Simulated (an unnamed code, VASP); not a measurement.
## TiSi: VASP beside the unnamed code

File INCAR:

```
ALGO = Normal
EDIFF = 1E-6
ENCUT = 520
GGA = PS
ISIF = 2
ISMEAR = -1
LASPH = True
LCHARG = False
LREAL = False
LWAVE = False
NBANDS = 15
NELM = 80
PREC = Accurate
SIGMA = 0.05
```

KPOINTS

```
k-points
0
Gamma
  10 10 7
```

File POSCAR:

```
TiSi
1.0
    1.8161780000     -2.1176240000      0.0000000000
    1.8161780000      2.1176240000      0.0000000000
    0.0000000000      0.0000000000      3.8039340000
Ti Si
1 1
Direct
    0.5000000000      0.5000000000      0.0000000000
    0.0000000000      0.0000000000      0.5000000000
```

File input.yaml:

```yaml
crystal:
  lattice:
    - [1.816178, -2.117624, 0.0]
    - [1.816178, 2.117624, 0.0]
    - [0.0, 0.0, 3.803934]
  atoms:
    - { symbol: Ti, position: [0.5, 0.5, 0.0] }
    - { symbol: Si, position: [0.0, 0.0, 0.5] }
kpoints:
  mp_grid: { grid: [10, 10, 7] }
scf:
  occupations: { method: fermi_dirac, width: 0.05 }
hamiltonian:
  xc: pbesol
  pseudopotentials: { kind: all_electron, lapw: { basis_error: 0.001 } }
output:
  forces: true
  stress: true
  eigenvalues: true
  populations: true
```

The cell comes from a database or a generator and needn't be the stable form of this composition.

Alike in both runs: task single point; functional PBEsol; k mesh 10 × 10 × 7; occupations fermi-dirac, width 0.05 eV; no spin polarisation.

```csv
,VASP,unnamed code
version,VASP 6.6.1,unnamed code
potentials or method,"VASP PAW PBE potentials, release 64 (Ti_sv, Si)","all-electron LAPW, scalar-relativistic"
plane-wave cutoff (eV),520,see its input
```

|  | VASP | unnamed code | unnamed code less VASP |
| --- | --- | --- | --- |
| gap on the k mesh at the Fermi level (eV) | none | none | - |
| pressure (GPa) | -4.3 | -4.3 | -0.06 |
| largest component of the traceless stress (GPa) | 0.54 | 0.48 | -0.063 |

A gap of «none» marks a metal or a gap that the smearing closes. The unnamed code ran all-electron here, so the differences hold the error of VASP's frozen core and of both bases.

Caveats: the PAW data sets were made with another functional, which shifts forces and pressure a little (VASP).

Cost of the runs:

- unnamed code: 14 s of wall time on 1 thread of an Arm Neoverse V2, started by `dft run input.yaml --threads 1 --pin off --max-ram 3072MiB --backend cpu --events-out ev --progress --plain --runs-dir out`.

Each time is that of a single run on a shared host, so it is rough. A time includes anything else that the run computed. The unnamed code was a development build.
